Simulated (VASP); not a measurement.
# BP (P6_3mc) in VASP: a series of runs

The runs below take BP through single point, with PBE0(alpha).

All numbers are computed with VASP 6.6.1; they aren't measurements. Logs are shortened: lines on timing, memory, paths and dates and some standing lists are left out, and cuts for length are marked.

**1. The crystal as given**

Symmetry: P6_3mc, No. 186, hexagonal system. The conventional cell has a = 3.188 Å, b = 3.188 Å, c = 5.290 Å, α = 90.00°, β = 90.00°, γ = 120.00°. P (site symmetry 3m) has 4 B at 1.96 to 1.98 Å as nearest neighbours. Around B (site symmetry 3m) lie 4 P at 1.96 to 1.98 Å.

Measurements of this composition are mostly on another form, of space group No. 216.

**2. Single point, PBE0(alpha)**

The input, POSCAR:

```
BP
1.0
    3.1883156361      0.0000000000      0.0000000000
   -1.5941578181      2.7611623362      0.0000000000
    0.0000000000      0.0000000000      5.2900735300
P B
2 2
Direct
    0.3333333333      0.6666666667      0.3745926600
    0.6666666667      0.3333333333      0.8745926600
    0.3333333333      0.6666666667      0.0004073400
    0.6666666667      0.3333333333      0.5004073400
```

The input, INCAR.step1:

```
SYSTEM = BP
PREC     = Accurate       ! precision mode
ENCUT    = 520            ! plane-wave cutoff, eV
EDIFF    = 1E-5           ! SCF threshold, eV
ISMEAR   = -1             ! smearing method
SIGMA    = 0.05           ! smearing width, eV
LREAL    = .FALSE.        ! projectors in reciprocal space
LASPH    = .TRUE.         ! aspherical terms in the spheres
NELM     = 100            ! most SCF steps
ALGO     = Normal         ! electronic algorithm
ISIF     = 2              ! what is computed and relaxed
LWAVE    = .TRUE.         ! write WAVECAR
LCHARG   = .FALSE.        ! write CHGCAR
NBANDS   = 16             ! bands
GGA      = PE             ! functional
```

The input, INCAR.step2:

```
SYSTEM = BP
PREC     = Accurate       ! precision mode
ENCUT    = 520            ! plane-wave cutoff, eV
EDIFF    = 1E-7           ! SCF threshold, eV
ISMEAR   = -1             ! smearing method
SIGMA    = 0.05           ! smearing width, eV
LREAL    = .FALSE.        ! projectors in reciprocal space
LASPH    = .TRUE.         ! aspherical terms in the spheres
NELM     = 100            ! most SCF steps
ALGO     = Normal         ! electronic algorithm
ISIF     = 2              ! what is computed and relaxed
LWAVE    = .FALSE.        ! write WAVECAR
LCHARG   = .FALSE.        ! write CHGCAR
GGA      = PE             ! functional
LHFCALC  = .TRUE.         ! exact exchange
AEXX     = 0.05           ! exact-exchange fraction
PRECFOCK = Fast         
HFRCUT   = -1           
NBANDS   = 16             ! bands
ISTART   = 1
```

The input, KPOINTS:

```
Automatic mesh
0
G
  5 5 3
  0 0 0
```

Potentials or basis: VASP PAW PBE potentials, release 64 (P, B).

Run with:

```bash
cat potpaw_PBE.64/P/POTCAR potpaw_PBE.64/B/POTCAR > POTCAR
cp INCAR.step1 INCAR
mpirun -np 1 vasp_std > vasp.out
cp INCAR.step2 INCAR
mpirun -np 1 vasp_std > vasp.out
```

OUTCAR:

```text
SYSTEM = BP
   PREC = Accurate
   ENCUT = 520
   EDIFF = 1E-7
   ISMEAR = -1
   LREAL = .FALSE.
   LASPH = .TRUE.
   NELM = 100
   ISIF = 2
   GGA = PE
   LHFCALC = .TRUE.
   AEXX = 0.05
   PRECFOCK = Fast
   ISTART = 1

 ion  position               nearest neighbor table
   1  0.333  0.667  0.375-   4 1.96   4 1.96   4 1.96   3 1.98
   2  0.667  0.333  0.875-   3 1.96   3 1.96   3 1.96   4 1.98
   3  0.333  0.667  0.000-   2 1.96   2 1.96   2 1.96   1 1.98
   4  0.667  0.333  0.500-   1 1.96   1 1.96   1 1.96   2 1.98

  LATTYP: Found a hexagonal cell.
 ALAT       =     3.1883156361
 C/A-ratio  =     1.6592063440

  Lattice vectors:

 A1 = (   3.1883156361,   0.0000000000,   0.0000000000)
 A2 = (  -1.5941578181,   2.7611623362,   0.0000000000)
 A3 = (   0.0000000000,   0.0000000000,   5.2900735300)

Analysis of symmetry for initial positions (statically):
=====================================================================
 Subroutine PRICEL returns:
 Original cell was already a primitive cell.

 Routine SETGRP: Setting up the symmetry group for a
 hexagonal supercell.

 Subroutine GETGRP returns: Found 12 space group operations
 (whereof  6 operations were pure point group operations)
 out of a pool of 24 trial point group operations.

The static configuration has the point symmetry C_3v.
 The point group associated with its full space group is C_6v.

Analysis of symmetry for dynamics (positions and initial velocities):
=====================================================================
 Subroutine PRICEL returns:
 Original cell was already a primitive cell.

 Routine SETGRP: Setting up the symmetry group for a
 hexagonal supercell.

 Subroutine GETGRP returns: Found 12 space group operations
 (whereof  6 operations were pure point group operations)
 out of a pool of 24 trial point group operations.

The dynamic configuration has the point symmetry C_3v.
 The point group associated with its full space group is C_6v.

 Subroutine INISYM returns: Found 12 space group operations
 (whereof  6 operations are pure point group operations),
 and found     1 'primitive' translations

----------------------------------------------------------------------------------------

                                     Primitive cell

  volume of cell :      46.5709

  direct lattice vectors                    reciprocal lattice vectors
     3.188315636  0.000000000  0.000000000     0.313645233  0.181083160  0.000000000
    -1.594157818  2.761162336  0.000000000     0.000000000  0.362166319  0.000000000
     0.000000000  0.000000000  5.290073530     0.000000000  0.000000000  0.189033289

  length of vectors
     3.188315636  3.188315636  5.290073530     0.362166319  0.362166319  0.189033289

  position of ions in fractional coordinates (direct lattice)
     0.333333333  0.666666667  0.374592660
     0.666666667  0.333333333  0.874592660
     0.333333333  0.666666667  0.000407340
     0.666666667  0.333333333  0.500407340

  ion indices of the primitive-cell ions
   primitive index   ion index
                 1           1
                 2           2
                 3           3
                 4           4

----------------------------------------------------------------------------------------

 KPOINTS: Automatic mesh

Automatic generation of k-mesh.
 Grid dimensions read from file:
 generate k-points for:    5    5    3

 Generating k-lattice:

  Cartesian coordinates                     Fractional coordinates (reciprocal lattice)
     0.062729047  0.036216632  0.000000000     0.200000000  0.000000000  0.000000000
     0.000000000  0.072433264  0.000000000     0.000000000  0.200000000  0.000000000
     0.000000000  0.000000000  0.063011096     0.000000000  0.000000000  0.333333333

  Length of vectors
     0.072433264  0.072433264  0.063011096

  Shift w.r.t. Gamma in fractional coordinates (k-lattice)
     0.000000000  0.000000000  0.000000000

 Subroutine IBZKPT returns following result:
 ===========================================

 Found     10 irreducible k-points:

 Following reciprocal coordinates:
            Coordinates               Weight
  0.000000  0.000000  0.000000      1.000000
  0.200000  0.000000  0.000000      6.000000
  0.400000  0.000000  0.000000      6.000000
  0.200000  0.200000  0.000000      6.000000
  0.400000  0.200000  0.000000      6.000000
  0.000000  0.000000  0.333333      2.000000
  0.200000  0.000000  0.333333     12.000000
  0.400000  0.000000  0.333333     12.000000
  0.200000  0.200000  0.333333     12.000000
  0.400000  0.200000  0.333333     12.000000
   k-points           NKPTS =     10   k-points in BZ     NKDIM =     75   number of bands    NBANDS=     16
   number of dos      NEDOS =    301   number of ions     NIONS =      4
   total plane-waves  NPLWV =  23040
   dimension x,y,z NGX =    24 NGY =   24 NGZ =   40
   dimension x,y,z NGXF=    48 NGYF=   48 NGZF=   80
   ions per type =               2   2
   NGX,Y,Z   is equivalent  to a cutoff of  12.51, 12.51, 12.57 a.u.
   NGXF,Y,Z  is equivalent  to a cutoff of  25.03, 25.03, 25.14 a.u.
 SYSTEM =  BP
   PREC   = accura    normal or accurate (medium, high low for compatibility)
   ISTART =      1    job   : 0-new  1-cont  2-samecut
   ICHARG =      0    charge: 1-file 2-atom 10-const
   ISPIN  =      1    spin polarized calculation?
   LNONCOLLINEAR =      F non collinear calculations
   LSORBIT =      F    spin-orbit coupling
   LASPH  =      T    aspherical Exc in radial PAW
   ENCUT  =  520.0 eV  38.22 Ry    6.18 a.u.   5.93  5.93  9.84*2*pi/ulx,y,z
   NELM   =    100;   NELMIN=  2; NELMDL=  0     # of ELM steps
   EDIFF  = 0.1E-06   stopping-criterion for ELM
   LREAL  =      F    real-space projection
   EDIFFG = 0.1E-05   stopping-criterion for IOM
   NSW    =      0    number of steps for IOM
   IBRION =     -1    ionic relax: 0-MD 1-quasi-New 2-CG
   NFREE  =      0    steps in history (QN), initial steepest desc. (CG)
   ISIF   =      2    stress and relaxation
   ISYM   =      3    0-nonsym 1-usesym 2-fastsym
   POTIM  = 0.5000    time-step for ionic-motion
   TEBEG  =    0.0;   TEEND  =   0.0 temperature during run
   PSTRESS=    0.0 pullay stress
   NELECT =      16.0000    total number of electrons
   NUPDOWN=      -1.0000    fix difference up-down
   EMIN   =  10.00;   EMAX   =-10.00  energy-range for DOS
   EFERMI =   0.00;   METHOD = LEGACY
   ISMEAR =    -1;   SIGMA  =   0.05  broadening in eV -4-tet -1-fermi 0-gaus
   EFERMI_NEDOS =   21; number of points for ismear=-14 and -15
   IALGO  =     38    algorithm
   IMIX   =      1    mixing-type and parameters
     AMIX     =   0.40;   BMIX     =  1.00
     AMIX_MAG =   1.60;   BMIX_MAG =  1.00
  volume/ion in A,a.u.               =      11.64        78.57
  Fermi-wavevector in a.u.,A,eV,Ry     =   1.146594  2.166749 17.887292  1.314679
  Thomas-Fermi vector in A             =   2.283278
   LORBIT       =      0    0 simple, 1 ext, 2 COOP (PROOUT), +10 PAW based schemes
   GGA     = PE    functional components
   LHFCALC =     T    Hartree Fock is set to
   PRECFOCK=fast      Normal, Fast or Accurate (Low or Medium for compatibility)
   ENCUT4O =  -1.0   cutoff for four orbital integrals eV
   NKREDX  =     1    reduce k-point grid by
   NKREDY  =     1    reduce k-point grid by
   NKREDZ  =     1    reduce k-point grid by
   AEXX    =    0.0500 exact exchange contribution
   HFSCREEN=    0.0000 screening length (either q_TF or 0.3 A-1)
   HFSCREENC=   0.0000 screening length for correlation (either q_TF or 0.3 A-1)
   ENCUTFOCK=  -1.0 apply spherical cutoff to Coloumb kernel
   IVDW    =     0    specifies the selected vdW correction
   LEPSILON=     F    determine dielectric tensor
   LRPA    =     F    only Hartree local field effects (RPA)
 non-spin polarized calculation
  energy-cutoff  :      520.00
  volume of cell :       46.57
 maximum number of plane-waves:      1273
 NGX is ok and might be reduce to    24
  NGX = 14; NGY = 14; NGZ = 24

 number of electron      16.0000001 magnetization

 Free energy of the ion-electron system (eV)
  ---------------------------------------------------
  ext. energy  EPLUGINS =         0.00000000
  ---------------------------------------------------
  free energy    TOTEN  =       -26.87756609 eV

  energy without entropy =      -26.87756607  energy(sigma->0) =      -26.87756608

 E-fermi :   8.4167     XC(G=0): -10.4528

 val. band max:        7.6383717086   @ k =   0.0000   0.0000   0.0000
 cond. band min:       9.2506505909   @ k =   0.4000   0.0000   0.0000
 fundamental gap:      1.6122788823
 Fermi energy:         8.4167376913

 k-point     1 :       0.0000    0.0000    0.0000
  band No.  band energies     occupation
      1      -8.5260      2.00000
      2      -5.2244      2.00000
      3      -1.9618      2.00000
      4       5.4695      2.00000
      5       5.4695      2.00000
      6       7.2019      2.00000
[... 8 lines left out ...]
     15      15.8407      0.00000
     16      17.3013      0.00000

 k-point     2 :       0.2000    0.0000    0.0000
  band No.  band energies     occupation
      1      -7.8696      2.00000
      2      -4.6186      2.00000
      3      -1.4211      2.00000
      4       2.4740      2.00000
      5       4.4135      2.00000
      6       4.9876      2.00000
[... 8 lines left out ...]
     15      15.8231      0.00000
     16      17.0834      0.00000

 k-point     3 :       0.4000    0.0000    0.0000
  band No.  band energies     occupation
      1      -6.0530      2.00000
      2      -3.4658      2.00000
      3      -1.3532      2.00000
      4       0.5973      2.00000
      5       1.2377      2.00000
      6       3.3298      2.00000
[... 8 lines left out ...]
     15      17.4319      0.00000
     16      18.9325      0.00000
[... 96 lines left out ...]
 k-point     9 :       0.2000    0.2000    0.3333
  band No.  band energies     occupation
      1      -6.1343      2.00000
      2      -4.8139      2.00000
      3      -0.0201      2.00000
      4       1.3573      2.00000
      5       2.4540      2.00000
      6       2.5146      2.00000
[... 8 lines left out ...]
     15      15.4507      0.00000
     16      17.2957      0.00000

 k-point    10 :       0.4000    0.2000    0.3333
  band No.  band energies     occupation
      1      -4.4675      2.00000
      2      -3.7790      2.00000
      3      -1.5103      2.00000
      4      -0.8110      2.00000
      5       1.3615      2.00000
      6       2.6093      2.00000
[... 8 lines left out ...]
     15      17.9784      0.00000
     16      19.0081      0.00000

------------------------ aborting loop because EDIFF is reached ----------------------------------------

  FORCE on cell =-STRESS in cart. coord.  units (eV):
  Direction    XX          YY          ZZ          XY          YZ          ZX
  --------------------------------------------------------------------------------------
  -------------------------------------------------------------------------------------
  Total        0.3905937      0.3905937      0.1118271     -0.0000000      0.0000000      0.0000000
  in kB       13.4375735     13.4375735      3.8471804     -0.0000000      0.0000000      0.0000000
  external PRESSURE =      10.2407758 kB  Pullay stress =       0.0000000 kB

 VOLUME and BASIS-vectors are now :
 -----------------------------------------------------------------------------
  energy-cutoff  :      520.00
  volume of cell :       46.57
      direct lattice vectors                 reciprocal lattice vectors
     3.188315636  0.000000000  0.000000000     0.313645233  0.181083160  0.000000000
    -1.594157818  2.761162336  0.000000000     0.000000000  0.362166319  0.000000000
     0.000000000  0.000000000  5.290073530     0.000000000  0.000000000  0.189033289

 POSITION                                       TOTAL-FORCE (eV/Angst)
 -----------------------------------------------------------------------------------
     -0.00000      1.84077      1.98162         0.000000     -0.000000      0.026265
      1.59416      0.92039      4.62666        -0.000000      0.000000      0.026265
     -0.00000      1.84077      0.00215         0.000000     -0.000000     -0.026265
      1.59416      0.92039      2.64719         0.000000     -0.000000     -0.026265
 -----------------------------------------------------------------------------------
    total drift:                                0.000000      0.000000     -0.000042

  FREE ENERGIE OF THE ION-ELECTRON SYSTEM (eV)
  ---------------------------------------------------
  free  energy   TOTEN  =       -26.8775660870 eV

  energy  without entropy=      -26.8775660712  energy(sigma->0) =      -26.87756608
```

It took 2.9 min on 1 thread of Intel Xeon Platinum 8375C at 2.90GHz (Ice Lake), shared host; peak memory 0.16 GiB.

Results:

- Free energy: -26.8776 eV
- Pressure: 1.0 GPa
- Largest force: 0.026 eV/Å
- Band gap on the k mesh: 1.61 eV, indirect (least direct gap 3.05 eV)

Forces on the atoms (eV/Å):
```
P    0.000  0.000  0.026
P    0.000  0.000  0.026
B    0.000  0.000 -0.026
B    0.000  0.000 -0.026
```

Stress tensor (GPa, compression positive):
```
1.34 0.00 0.00
0.00 1.34 0.00
0.00 0.00 0.38
```

Caveat: the k mesh is coarse (spacing up to 0.46 Å⁻¹), so the values aren't converged, least of all with exact exchange; the PAW data sets were made with another functional, which shifts forces and pressure a little; an odd mesh through Γ misses points on the zone boundary, where band edges often lie.

**3. Single point, PBE0(alpha)**

POSCAR is that of step 2.

INCAR.step1 is that of step 2.

Changes to INCAR.step2 since step 2:

```diff
@@ -15,3 +15,3 @@
 LHFCALC  = .TRUE.         ! exact exchange
-AEXX     = 0.05           ! exact-exchange fraction
+AEXX     = 0.1            ! exact-exchange fraction
 PRECFOCK = Fast
```

KPOINTS is that of step 2.

Potentials or basis: VASP PAW PBE potentials, release 64 (P, B).

Run with:

```bash
cat potpaw_PBE.64/P/POTCAR potpaw_PBE.64/B/POTCAR > POTCAR
cp INCAR.step1 INCAR
mpirun -np 1 vasp_std > vasp.out
cp INCAR.step2 INCAR
mpirun -np 1 vasp_std > vasp.out
```

It took 3.5 min on 1 thread of Intel Xeon Platinum 8375C at 2.90GHz (Ice Lake), shared host; peak memory 0.16 GiB.

The run converged. Its results:

```
Free energy            : -28.0117 eV
Pressure               : 0.4 GPa
Largest force          : 0.028 eV/Å
Band gap on the k mesh : 1.91 eV, indirect (least direct gap 3.37 eV)
```

Forces in eV/Å, atoms in the order of the input:
```
P    0.000  0.000  0.028
P    0.000  0.000  0.028
B    0.000  0.000 -0.028
B    0.000  0.000 -0.028
```

Stress tensor (GPa, compression positive):
```
 0.69  0.00  0.00
 0.00  0.69  0.00
 0.00  0.00 -0.26
```

Levels at points of the mesh, in eV from the valence-band top:
```
           k point  band 5  band 6  band 7  band 8  band 9  band 10  band 11  band 12
(0.00, 0.00, 0.00)   -2.21   -0.43    0.00    0.00    3.37     3.37     3.85     3.88
```

Caveat: the k mesh is coarse (spacing up to 0.46 Å⁻¹), so the values aren't converged, least of all with exact exchange; the PAW data sets were made with another functional, which shifts forces and pressure a little; an odd mesh through Γ misses points on the zone boundary, where band edges often lie.

**4. Single point, PBE0(alpha)**

POSCAR is that of step 3.

INCAR.step1 is that of step 3.

Changes to INCAR.step2 since step 3:

```diff
@@ -15,3 +15,3 @@
 LHFCALC  = .TRUE.         ! exact exchange
-AEXX     = 0.1            ! exact-exchange fraction
+AEXX     = 0.15           ! exact-exchange fraction
 PRECFOCK = Fast
```

KPOINTS is that of step 3.

Run with:

```bash
cat potpaw_PBE.64/P/POTCAR potpaw_PBE.64/B/POTCAR > POTCAR
cp INCAR.step1 INCAR
mpirun -np 1 vasp_std > vasp.out
cp INCAR.step2 INCAR
mpirun -np 1 vasp_std > vasp.out
```

Wall time 3.6 min (1 thread of Intel Xeon Platinum 8375C at 2.90GHz (Ice Lake), shared host); peak memory 0.16 GiB.

Results (log left out):

```
Free energy            : -29.1507 eV
Pressure               : -0.3 GPa
Largest force          : 0.030 eV/Å
Band gap on the k mesh : 2.20 eV, indirect (least direct gap 3.69 eV)
```

Forces in eV/Å, atoms in the order of the input:
```
P    0.000  0.000  0.030
P    0.000  0.000  0.030
B    0.000  0.000 -0.030
B    0.000  0.000 -0.030
```

Stress tensor (GPa, compression positive):
```
 0.05  0.00  0.00
 0.00  0.05  0.00
 0.00  0.00 -0.89
```

Levels at points of the mesh, in eV from the valence-band top:
| k point | band 6 | band 7 | band 8 | band 9 | band 10 | band 11 |
| --- | --- | --- | --- | --- | --- | --- |
| (0.00, 0.00, 0.00) | -0.43 | 0.00 | 0.00 | 3.69 | 3.69 | 4.19 |

Caveat: the k mesh is coarse (spacing up to 0.46 Å⁻¹), so the values aren't converged, least of all with exact exchange; the PAW data sets were made with another functional, which shifts forces and pressure a little; an odd mesh through Γ misses points on the zone boundary, where band edges often lie.

(Part 1 of 2 ends here.)
